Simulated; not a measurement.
Input for the program (plane-wave DFT, PAW):

```yaml
crystal:
  lattice:
    - [0.0, 3.985002366, 3.985002366]
    - [3.985002366, 0.0, 3.985002366]
    - [3.985002366, 3.985002366, 0.0]
  atoms:
    - { symbol: Ba, position: [0.25, 0.25, 0.25] }
    - { symbol: Ba, position: [0.75, 0.75, 0.75] }
    - { symbol: Fe, position: [0.5, 0.5, 0.5], spin: 4.28 }
    - { symbol: Mo, position: [0.0, 0.0, 0.0], spin: -0.55 }
    - { symbol: O, position: [0.7559459792, 0.2440540208, 0.2440540208], spin: 0.12 }
    - { symbol: O, position: [0.2440540208, 0.7559459792, 0.2440540208], spin: 0.12 }
    - { symbol: O, position: [0.2440540208, 0.7559459792, 0.7559459792], spin: 0.12 }
    - { symbol: O, position: [0.7559459792, 0.2440540208, 0.7559459792], spin: 0.12 }
    - { symbol: O, position: [0.2440540208, 0.2440540208, 0.7559459792], spin: 0.12 }
    - { symbol: O, position: [0.7559459792, 0.7559459792, 0.2440540208], spin: 0.12 }
basis:
  ecutwfc: 420
kpoints:
  mp_grid: { grid: [8, 8, 8] }
hamiltonian:
  xc: pbe
  hubbard:
    sites:
      - { species: Fe, l: d, u_eff: 5.3 }
      - { species: Mo, l: d, u_eff: 4.38 }
scf:
  occupations: { method: gaussian, width: 0.1 }
output:
  forces: true
  stress: true
  eigenvalues: true
  populations: true
magnetization:
  spin_polarized: true
relax:
  adjacent_minimum: "off"
  f_tol: 0.01
  max_steps: 30
```

Command:
```bash
dft run input.yaml --threads 2 --pin off --max-ram 5120MiB --backend cpu --events-out ev --progress --plain --runs-dir out
```

These are results of DFT PBE+U, scalar-relativistic, plane waves, PAW, not measurements.

From the run's log, abridged (iterations and final results):

```
SCF iter   1: F=—  HF=-24747.759409 eV  |F-HF|=—  |Δ(HF+E_count)|=         —  Δρ=6.64e-2 (↑5.60e-2 ↓6.64e-2) dr2=3.81e1  dr2_m=1.35e-1  M=4.000 μB ∫|m|=4.199 μB  β_m=0.30  ethr=3.10e-3  ⟨swp⟩=11.4  Hψ=16043  notcnv=0
spin=Collinear: Kerker preconditioning applied to the charge; magnetization (m = ρ↑ − ρ↓) channel mixes plain (no charge-response kernel on spin).
SCF iter   2: F=—  HF=-24743.363831 eV  |F-HF|=—  |Δ(HF+E_count)|=    4.40e0  Δρ=3.78e-2 (↑3.57e-2 ↓3.78e-2) dr2=1.52e1  dr2_m=1.52e-1  M=4.000 μB ∫|m|=4.529 μB  β_m=0.30  ethr=3.10e-3  ⟨swp⟩=3.6  Hψ=7094  notcnv=0  defer=342
SCF iter   3: F=—  HF=-24740.973135 eV  |F-HF|=—  |Δ(HF+E_count)|=    2.39e0  Δρ=4.84e-2 (↑1.65e-2 ↓4.84e-2) dr2=3.49e0  dr2_m=8.19e-1  M=4.000 μB ∫|m|=5.373 μB  β_m=0.30  ethr=3.10e-3  ⟨swp⟩=4.6  Hψ=7413  notcnv=0  defer=332
SCF iter   4: F=—  HF=-24741.068934 eV  |F-HF|=—  |Δ(HF+E_count)|=   9.58e-2  Δρ=2.38e-2 (↑2.38e-2 ↓1.79e-2) dr2=3.95e0  dr2_m=4.36e-2  M=4.000 μB ∫|m|=4.771 μB  β_m=0.30  ethr=3.10e-3  ⟨swp⟩=4.0  Hψ=6776  notcnv=0  defer=349
SCF iter   5: F=—  HF=-24741.413779 eV  |F-HF|=—  |Δ(HF+E_count)|=   3.45e-1  Δρ=4.78e-2 (↑1.89e-2 ↓4.78e-2) dr2=8.10e0  dr2_m=6.04e-1  M=4.000 μB ∫|m|=5.505 μB  β_m=0.30  ethr=3.10e-3  ⟨swp⟩=5.2  Hψ=7700  notcnv=0  defer=384
SCF iter   6: F=—  HF=-24740.570053 eV  |F-HF|=—  |Δ(HF+E_count)|=   8.44e-1  Δρ=2.19e-2 (↑8.62e-3 ↓2.19e-2) dr2=7.34e-1  dr2_m=1.67e-1  M=4.000 μB ∫|m|=5.422 μB  β_m=0.30  ethr=3.10e-3  ⟨swp⟩=4.6  Hψ=7110  notcnv=0  defer=340
SCF iter   7: F=—  HF=-24740.491921 eV  |F-HF|=—  |Δ(HF+E_count)|=   7.81e-2  Δρ=1.48e-2 (↑5.99e-3 ↓1.48e-2) dr2=3.94e-1  dr2_m=1.01e-1  M=4.000 μB ∫|m|=5.474 μB  β_m=1.00  ethr=8.53e-4  ⟨swp⟩=3.1  Hψ=6130  notcnv=0  defer=348
SCF iter   8: F=—  HF=-24740.454291 eV  |F-HF|=—  |Δ(HF+E_count)|=   3.76e-2  Δρ=1.05e-2 (↑2.41e-3 ↓1.05e-2) dr2=1.10e-1  dr2_m=3.24e-2  M=4.000 μB ∫|m|=5.386 μB  β_m=0.30  ethr=4.58e-4  ⟨swp⟩=3.0  Hψ=5467  notcnv=0  defer=355
SCF iter   9: F=—  HF=-24740.465328 eV  |F-HF|=—  |Δ(HF+E_count)|=   1.10e-2  Δρ=3.04e-3 (↑3.04e-3 ↓1.80e-3) dr2=2.96e-2  dr2_m=1.99e-3  M=4.000 μB ∫|m|=5.504 μB  β_m=0.30  ethr=1.28e-4  ⟨swp⟩=2.6  Hψ=6501  notcnv=0  defer=354
SCF iter  10: F=—  HF=-24740.468486 eV  |F-HF|=—  |Δ(HF+E_count)|=   3.16e-3  Δρ=2.63e-3 (↑1.61e-3 ↓2.63e-3) dr2=2.14e-3  dr2_m=5.08e-3  M=4.000 μB ∫|m|=5.486 μB  β_m=0.30  ethr=3.44e-5  ⟨swp⟩=2.4  Hψ=5574  notcnv=0  defer=354
SCF iter  11: F=—  HF=-24740.472581 eV  |F-HF|=—  |Δ(HF+E_count)|=   4.10e-3  Δρ=2.05e-3 (↑1.29e-3 ↓2.05e-3) dr2=2.03e-3  dr2_m=3.05e-3  M=4.000 μB ∫|m|=5.502 μB  β_m=0.30  ethr=2.49e-6  ⟨swp⟩=2.0  Hψ=5310  notcnv=0  defer=356
SCF iter  12: F=—  HF=-24740.475315 eV  |F-HF|=—  |Δ(HF+E_count)|=   2.73e-3  Δρ=1.08e-3 (↑1.08e-3 ↓8.71e-4) dr2=4.68e-4  dr2_m=1.04e-3  M=4.000 μB ∫|m|=5.534 μB  β_m=0.30  ethr=2.36e-6  ⟨swp⟩=2.2  Hψ=4886  notcnv=0  defer=356
Mixer restart at iter 12: flushing history
spin-set hold released at iteration 12 (site moments contracting): the magnetisation degrees of freedom join the quasi-Newton model from the next iteration; the mixer history was flushed
SCF iter  13: F=—  HF=-24740.476933 eV  |F-HF|=—  |Δ(HF+E_count)|=   1.62e-3  Δρ=8.63e-4 (↑8.63e-4 ↓8.26e-4) dr2=2.60e-4  dr2_m=7.91e-4  M=4.000 μB ∫|m|=5.550 μB  β_m=0.53  ethr=5.44e-7  ⟨swp⟩=2.1  Hψ=4233  notcnv=0  defer=356
SCF iter  14: F=—  HF=-24740.480090 eV  |F-HF|=—  |Δ(HF+E_count)|=   3.16e-3  Δρ=5.52e-4 (↑4.48e-4 ↓5.52e-4) dr2=2.88e-4  dr2_m=2.38e-4  M=4.000 μB ∫|m|=5.614 μB  β_m=0.76  ethr=3.02e-7  ⟨swp⟩=2.7  Hψ=5539  notcnv=0  defer=356
SCF iter  15: F=—  HF=-24740.480602 eV  |F-HF|=—  |Δ(HF+E_count)|=   5.11e-4  Δρ=2.95e-4 (↑2.50e-4 ↓2.95e-4) dr2=1.83e-4  dr2_m=2.89e-5  M=4.000 μB ∫|m|=5.643 μB  β_m=0.74  ethr=3.02e-7  ⟨swp⟩=2.1  Hψ=5404  notcnv=0  defer=356
SCF iter  16: F=—  HF=-24740.480634 eV  |F-HF|=—  |Δ(HF+E_count)|=   3.18e-5  Δρ=1.19e-4 (↑3.11e-5 ↓1.19e-4) dr2=2.17e-5  dr2_m=4.70e-6  M=4.000 μB ∫|m|=5.656 μB  β_m=0.69  ethr=2.13e-7  ⟨swp⟩=2.0  Hψ=5206  notcnv=0  defer=356
SCF iter  17: F=—  HF=-24740.480637 eV  |F-HF|=—  |Δ(HF+E_count)|=   3.52e-6  Δρ=2.95e-5 (↑1.56e-5 ↓2.95e-5) dr2=2.55e-6  dr2_m=3.35e-7  M=4.000 μB ∫|m|=5.660 μB  β_m=0.82  ethr=2.52e-8  ⟨swp⟩=2.1  Hψ=5210  notcnv=0  defer=356
SCF iter  18: F=-24740.480637 eV  HF=-24740.480637 eV  |F-HF|=8.27e-7  |Δ(HF+E_count)|=   1.95e-7  Δρ=1.45e-5 (↑7.56e-6 ↓1.45e-5) dr2=1.04e-6  dr2_m=3.75e-8  M=4.000 μB ∫|m|=5.661 μB  β_m=0.91  ethr=2.91e-9  ⟨swp⟩=19.4  Hψ=20054  notcnv=0
SCF iter  19: F=-24740.480637 eV  HF=-24740.480637 eV  |F-HF|=1.48e-7  |Δ(HF+E_count)|=   9.74e-8  Δρ=1.17e-5 (↑2.19e-6 ↓1.17e-5) dr2=2.16e-7  dr2_m=3.69e-8  M=4.000 μB ∫|m|=5.661 μB  β_m=0.96  ethr=1.21e-9  ⟨swp⟩=3.2  Hψ=9639  notcnv=0
SCF iter  20: F=-24740.480637 eV  HF=-24740.480637 eV  |F-HF|=1.13e-7  |Δ(HF+E_count)|=   7.27e-9  Δρ=7.52e-6 (↑2.46e-6 ↓7.52e-6) dr2=1.18e-7  dr2_m=8.67e-9  M=4.000 μB ∫|m|=5.661 μB  ethr=2.51e-10  ⟨swp⟩=1.6  Hψ=6948  notcnv=0
the search or the solves at the SCF's close seem to have found levels that the self-consistency loop had missed (the run counts 2). By its estimate they hold under 1e-12 electrons; where the run keeps them, the occupations were computed again with them
SCF 1 converged in 20 iterations: F = -24740.480637 eV  dr2 = 1.18e-7
relax step   1: F+E_penalty+E_count = -24740.48063719 eV  Δ(F+E_penalty+E_count) = +0.000e0 eV  max|allowed force component| = 2.041e-1 eV/Å  Δτ_max = 0.0000 Å  (20 SCF iters, dr2 threshold 2.50e-6 eV, accepted)
Initial density: handed on by an earlier stage of this run
Starting moments: Σ|m| = 5.55 μB on 8 of 10 sites; this step starts from the density that it was given
Initial wavefunctions: those handed on with the density
SCF iter   1: F=—  HF=-24740.484228 eV  |F-HF|=—  |Δ(HF+E_count)|=         —  Δρ=8.68e-4 (↑2.00e-4 ↓8.68e-4) dr2=1.02e-3  dr2_m=2.35e-4  M=4.000 μB ∫|m|=5.681 μB  β_m=0.30  ethr=1.17e-6  ⟨swp⟩=1.2  Hψ=8028  notcnv=0  defer=228
spin=Collinear: Kerker preconditioning applied to the charge; magnetization (m = ρ↑ − ρ↓) channel mixes plain (no charge-response kernel on spin).
SCF iter   2: F=—  HF=-24740.484234 eV  |F-HF|=—  |Δ(HF+E_count)|=   6.00e-6  Δρ=4.40e-4 (↑2.04e-4 ↓4.40e-4) dr2=1.77e-4  dr2_m=8.79e-5  M=4.000 μB ∫|m|=5.681 μB  β_m=0.44  ethr=1.17e-6  ⟨swp⟩=1.5  Hψ=3093  notcnv=0  defer=228
SCF iter   3: F=—  HF=-24740.484320 eV  |F-HF|=—  |Δ(HF+E_count)|=   8.57e-5  Δρ=2.92e-4 (↑1.20e-4 ↓2.92e-4) dr2=1.06e-4  dr2_m=3.75e-5  M=4.000 μB ∫|m|=5.687 μB  β_m=0.59  ethr=2.06e-7  ⟨swp⟩=1.9  Hψ=3390  notcnv=0  defer=228
SCF iter   4: F=—  HF=-24740.484375 eV  |F-HF|=—  |Δ(HF+E_count)|=   5.55e-5  Δρ=1.14e-4 (↑4.99e-5 ↓1.14e-4) dr2=1.02e-5  dr2_m=4.99e-6  M=4.000 μB ∫|m|=5.694 μB  β_m=0.66  ethr=1.23e-7  ⟨swp⟩=2.1  Hψ=4679  notcnv=0  defer=228
SCF iter   5: F=-24740.484382 eV  HF=-24740.484381 eV  |F-HF|=6.08e-7  |Δ(HF+E_count)|=   5.80e-6  Δρ=5.34e-5 (↑4.61e-5 ↓5.34e-5) dr2=2.36e-6  dr2_m=2.06e-6  M=4.000 μB ∫|m|=5.696 μB  β_m=0.83  ethr=3.03e-9  ⟨swp⟩=11.2  Hψ=15298  notcnv=0
SCF iter   6: F=-24740.484384 eV  HF=-24740.484384 eV  |F-HF|=1.39e-9  |Δ(HF+E_count)|=   2.77e-6  Δρ=1.88e-5 (↑8.31e-6 ↓1.88e-5) dr2=3.46e-7  dr2_m=1.54e-7  M=4.000 μB ∫|m|=5.699 μB  ethr=2.74e-9  ⟨swp⟩=3.1  Hψ=12352  notcnv=0
the search or the solves at the SCF's close seem to have found levels that the self-consistency loop had missed (the run counts 1). By its estimate they hold under 1e-12 electrons; where the run keeps them, the occupations were computed again with them
SCF 2 converged in 6 iterations: F = -24740.484384 eV  dr2 = 3.46e-7
relax step   2: F+E_penalty+E_count = -24740.48438389 eV  Δ(F+E_penalty+E_count) = -3.747e-3 eV  max|allowed force component| = 6.598e-2 eV/Å  Δτ_max = 0.0046 Å  (6 SCF iters, dr2 threshold 2.60e-6 eV, accepted)
SCF iter   1: F=—  HF=-24740.484782 eV  |F-HF|=—  |Δ(HF+E_count)|=         —  Δρ=4.18e-4 (↑9.63e-5 ↓4.18e-4) dr2=2.31e-4  dr2_m=5.50e-5  M=4.000 μB ∫|m|=5.709 μB  β_m=0.30  ethr=2.70e-6  ⟨swp⟩=2.0  Hψ=5313  notcnv=0  defer=2
spin=Collinear: Kerker preconditioning applied to the charge; magnetization (m = ρ↑ − ρ↓) channel mixes plain (no charge-response kernel on spin).
SCF iter   2: F=—  HF=-24740.484789 eV  |F-HF|=—  |Δ(HF+E_count)|=   7.07e-6  Δρ=2.19e-4 (↑9.78e-5 ↓2.19e-4) dr2=4.34e-5  dr2_m=2.16e-5  M=4.000 μB ∫|m|=5.709 μB  β_m=0.45  ethr=2.69e-7  ⟨swp⟩=1.5  Hψ=3888  notcnv=0  defer=2
SCF iter   3: F=—  HF=-24740.484811 eV  |F-HF|=—  |Δ(HF+E_count)|=   2.20e-5  Δρ=1.42e-4 (↑5.97e-5 ↓1.42e-4) dr2=2.51e-5  dr2_m=8.92e-6  M=4.000 μB ∫|m|=5.712 μB  β_m=0.60  ethr=5.04e-8  ⟨swp⟩=2.0  Hψ=3577  notcnv=0  defer=2
SCF iter   4: F=—  HF=-24740.484824 eV  |F-HF|=—  |Δ(HF+E_count)|=   1.31e-5  Δρ=5.72e-5 (↑2.42e-5 ↓5.72e-5) dr2=2.76e-6  dr2_m=1.21e-6  M=4.000 μB ∫|m|=5.715 μB  β_m=0.64  ethr=2.92e-8  ⟨swp⟩=2.1  Hψ=4714  notcnv=0  defer=2
SCF iter   5: F=—  HF=-24740.484825 eV  |F-HF|=—  |Δ(HF+E_count)|=   1.43e-6  Δρ=2.91e-5 (↑2.21e-5 ↓2.91e-5) dr2=6.30e-7  dr2_m=5.45e-7  M=4.000 μB ∫|m|=5.717 μB  β_m=0.82  ethr=3.21e-9  ⟨swp⟩=2.1  Hψ=5009  notcnv=0  defer=2
SCF iter   6: F=-24740.484826 eV  HF=-24740.484826 eV  |F-HF|=1.35e-8  |Δ(HF+E_count)|=   6.94e-7  Δρ=8.86e-6 (↑4.16e-6 ↓8.86e-6) dr2=6.80e-8  dr2_m=3.41e-8  M=4.000 μB ∫|m|=5.718 μB  ethr=3.16e-10  ⟨swp⟩=10.6  Hψ=14685  notcnv=0
SCF 3 converged in 6 iterations: F = -24740.484826 eV  dr2 = 6.80e-8
relax step   3: F+E_penalty+E_count = -24740.48482611 eV  Δ(F+E_penalty+E_count) = -4.422e-4 eV  max|allowed force component| = 2.349e-4 eV/Å  Δτ_max = 0.0022 Å  (6 SCF iters, dr2 threshold 2.72e-7 eV, accepted)
SCF iter   1: F=—  HF=-24740.484826 eV  |F-HF|=—  |Δ(HF+E_count)|=         —  Δρ=8.86e-6 (↑4.16e-6 ↓8.86e-6) dr2=6.80e-8  dr2_m=3.41e-8  M=4.000 μB ∫|m|=5.718 μB  β_m=0.30  ethr=7.89e-11  ⟨swp⟩=1.0  Hψ=8004  notcnv=0
spin=Collinear: Kerker preconditioning applied to the charge; magnetization (m = ρ↑ − ρ↓) channel mixes plain (no charge-response kernel on spin).
SCF iter   2: F=-24740.484826 eV  HF=-24740.484826 eV  |F-HF|=1.09e-8  |Δ(HF+E_count)|=   2.41e-8  Δρ=6.61e-6 (↑3.50e-6 ↓6.61e-6) dr2=3.66e-8  dr2_m=2.28e-8  M=4.000 μB ∫|m|=5.718 μB  ethr=7.89e-11  ⟨swp⟩=4.0  Hψ=8710  notcnv=0
SCF 4 converged in 2 iterations: F = -24740.484826 eV  dr2 = 3.66e-8
relax step   4: F+E_penalty+E_count = -24740.48482613 eV  Δ(F+E_penalty+E_count) = -2.148e-8 eV  max|allowed force component| = 2.519e-4 eV/Å  Δτ_max = 0.0000 Å  (2 SCF iters, accepted)
SCF converged after 2 iterations
Magnetization: 4.0000 μB (45.0000 up, 41.0000 down)
Absolute magnetization: 5.7194 μB (∫|ρ↑−ρ↓|, with the PAW one-centre terms)
Spin contamination: 0.7129 ħ² per cell (⟨S²⟩ above its minimum at these occupations)
Per-site moments (μB) at R_I (Å): [(-0.00285582, 1.16247208), (-0.00285582, 1.16247208), (3.85638741, 0.83863916), (-0.47111478, 0.80517431), (0.10982317, 0.80517431), (0.10982317, 0.80517431), (0.10982317, 0.80517431), (0.10982317, 0.80517431), (0.10982317, 0.80517431), (0.10982317, 0.80517431)]
Free energy (F): -24740.484826 eV
Harris-Foulkes:  -24740.484826 eV  (|F-HF|=1.09e-8)
Internal energy: -24740.479405 eV  (E = F + TS)
E sigma→0 (E₀):  -24740.482115 eV
Entropy (-TS):   -0.005421 eV (-0.542 meV/atom)
Fermi energy:    13.207479 eV
--- Per-component energies (eV) ---
  E_band       = -391.989667
  E_kinetic    = 2175.215483
  E_local      = -6467.184617  (includes V_loc(G=0)·N_el)
  E_nonlocal   = 767.755678
  E_hartree    = 2544.782277
  E_xc         = -1084.000850
  E_vxc        = -1222.084935  (∫ρ·V_xc dr)
  E_hubbard    = 7.133256  (on-site DFT+U / exact-exchange correction)
  E_vhub       = -10.528067  (the Hubbard potential's part of the band-sum identity)
  E_paw        = -15966.594303  (= ΣΔE_a)
  E_vpaw       = -724.751913  (= ΣTr[D̂ρ^β])
  E_aug_tail   = 0.015249  (compensation charges beyond the density's cutoff)
  E_ewald      = -6717.601578
  E_smearing   = -0.005421  (= −TS)
--- Forces (eV/Å), atoms counted from 1 ---
  atom   1  Ba     0.00000000     0.00000000     0.00000000
  atom   2  Ba     0.00000000     0.00000000     0.00000000
  atom   3  Fe     0.00000000     0.00000000     0.00000000
  atom   4  Mo     0.00000000     0.00000000     0.00000000
  atom   5  O      0.00025188     0.00000000     0.00000000
  atom   6  O      0.00000000     0.00025188     0.00000000
  atom   7  O     -0.00025188     0.00000000     0.00000000
  atom   8  O      0.00000000    -0.00025188     0.00000000
  atom   9  O      0.00000000     0.00000000     0.00025188
  atom  10  O      0.00000000     0.00000000    -0.00025188
--- Stress (GPa, compression-positive) ---
       10.323221       0.000000       0.000000
        0.000000      10.323221       0.000000
        0.000000       0.000000      10.323221
  P = ⅓ Tr σ = 10.3232 GPa (103.232 kbar)
--- Band table (eV; the first three rows and the last of 58) ---
  k-point 0 ↑: bands = ["-78.9301", "-49.7186", "-44.9029", "-44.9029", "-44.9029", "-23.8165", "-23.8165", "-23.8165", "-13.4544", "-13.1623", "-6.0273", "-5.4510", "-5.4510", "-5.0153", "-5.0153", "-5.0153", "0.5473", "0.5473", "0.5473", "1.3420", "1.3420", "1.3420", "4.2441", "4.2441", "5.1245", "5.1245", "5.1245", "5.7556", "8.5136", "8.5136", "8.5136", "8.9072", "8.9072", "8.9072", "9.2162", "9.2162", "9.8673", "9.8673", "9.8673", "10.7913", "10.7913", "10.7913", "11.0266", "11.0266", "11.0266", "14.7336", "14.7336", "14.7336", "16.3520", "16.3520", "17.9447", "17.9447", "17.9447", "18.3238", "19.4680", "19.4680"]
  k-point 1 ↑: bands = ["-78.9301", "-49.7186", "-44.9029", "-44.9029", "-44.9029", "-23.8167", "-23.8166", "-23.8166", "-13.4397", "-13.1699", "-6.0281", "-5.4528", "-5.4528", "-5.0957", "-5.0255", "-5.0255", "0.6041", "0.6041", "0.6955", "1.3434", "1.3434", "1.4153", "4.3041", "4.3041", "5.0951", "5.1131", "5.1131", "5.8670", "8.1097", "8.1097", "8.3243", "8.7853", "8.8072", "8.8072", "9.5106", "9.5106", "9.8413", "9.8413", "9.9052", "10.5701", "10.8482", "10.8482", "10.9594", "10.9594", "10.9781", "14.7463", "14.7634", "14.7634", "16.5705", "16.5705", "18.1038", "18.1038", "18.1474", "18.5860", "19.4038", "19.4038"]
  k-point 2 ↑: bands = ["-78.9301", "-49.7186", "-44.9029", "-44.9029", "-44.9029", "-23.8171", "-23.8167", "-23.8167", "-13.3994", "-13.1929", "-6.0185", "-5.4570", "-5.4570", "-5.2938", "-5.0498", "-5.0498", "0.7572", "0.7572", "1.0746", "1.3331", "1.3331", "1.5975", "4.4690", "4.4690", "5.0076", "5.0843", "5.0843", "6.1759", "7.4950", "7.4950", "7.8322", "8.5153", "8.5745", "8.5745", "9.6955", "9.6955", "9.9147", "9.9147", "10.0142", "10.0509", "10.6802", "10.6802", "10.8455", "11.1473", "11.1473", "14.7738", "14.8081", "14.8081", "17.1560", "17.1560", "18.4234", "18.4234", "18.6479", "19.0702", "19.3018", "19.3018"]
  k-point 28 ↓: bands = ["-74.0649", "-50.2702", "-40.1546", "-40.1546", "-40.1545", "-24.4184", "-24.4184", "-24.4180", "-13.2813", "-13.2813", "-5.8447", "-5.7909", "-5.1839", "-4.8855", "-4.8855", "-4.8407", "1.4015", "1.4015", "1.5172", "1.5443", "1.6034", "1.6588", "5.8752", "6.8426", "7.0137", "7.0137", "7.3409", "7.5993", "8.3745", "8.4559", "8.4559", "9.4722", "9.5834", "9.5834", "9.8339", "9.8339", "10.0366", "10.0634", "10.7465", "10.7465", "13.3100", "13.3100", "14.0284", "14.3620", "14.3651", "14.3651", "15.1722", "15.2825", "18.0213", "18.9137", "18.9285", "18.9285", "19.7859", "20.0109", "20.0109", "20.0525"]
Occupation matrices written to <dir>
--- Relaxed structure (4 steps of the walk, 4 accepted, 0 SCFs on fresh bases) ---
  F+E_penalty+E_count = -24740.48482613 eV   max|allowed force component| = 2.519e-4 eV/Å
  atoms:
    - { symbol: Ba, position: [0.25, 0.25, 0.25] }
    - { symbol: Ba, position: [0.75, 0.75, 0.75] }
    - { symbol: Fe, position: [0.5, 0.5, 0.5] }
    - { symbol: Mo, position: [0.0, 0.0, 0.0] }
    - { symbol: O, position: [0.75508951, 0.24491048, 0.24491048] }
    - { symbol: O, position: [0.24491048, 0.75508951, 0.24491048] }
    - { symbol: O, position: [0.24491048, 0.75508951, 0.75508951] }
    - { symbol: O, position: [0.75508951, 0.24491048, 0.75508951] }
    - { symbol: O, position: [0.24491048, 0.24491048, 0.75508951] }
    - { symbol: O, position: [0.75508951, 0.75508951, 0.24491048] }
--- Löwdin populations: 10 sites ---
  site symbol q [e]    m [muB]
     0     Ba      8.2286    -0.0061
     1     Ba      8.2286    -0.0061
     2     Fe     14.4811     3.9791
     3     Mo     12.5878    -0.8455
     4      O      6.9376     0.1487
     5      O      6.9376     0.1487
     6      O      6.9376     0.1487
     7      O      6.9376     0.1487
     8      O      6.9376     0.1487
     9      O      6.9376     0.1487
  spilling = 0.009864 (of n_electrons = 86.000000)
```

The relaxation met its thresholds.

It took 66 s on 2 threads of Arm Neoverse V2 (shared host), peak memory 0.79 GiB.

The state reached may not be the lowest one. Spin-orbit coupling is left out, which matters for the bands of heavy elements.